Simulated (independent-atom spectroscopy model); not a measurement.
**Electron backscattering and penetration of LiSn₄Ru**

Material: LiSn₄Ru, density 7.893 g/cm³ (from a cell in the Crystallography Open Database). Monte Carlo simulation with 6000 electron tracks, free-atom Dirac elastic cross sections and the Joy-Luo stopping power; no straggling, secondaries or channelling.

Input settings:

```yaml
task: "sem"
elements: ["Li", "Sn", "Ru"]
counts: [1, 4, 1]
density: 7.893   # g/cm^3
beam_energy: [3, 7, 50]   # keV
tilt: 45   # deg
```

Beam tilt 45° from the normal.

```
beam (keV)  backscatter coefficient  mean exit energy / beam energy  depth holding 99 % of tracks (nm)  median deposition depth (nm)  radius holding 90 % of exits (nm)
         3                     0.47                            0.74                                 65                            16                                 35
         7                     0.49                            0.76                                220                            57                                120
        50                     0.50                            0.79                               5200                          1500                               2900
```

Run: 1.8 s of CPU time on 1 thread of Intel(R) Xeon(R) Processor @ 2.60GHz (shared host), peak memory 0.87 GiB.
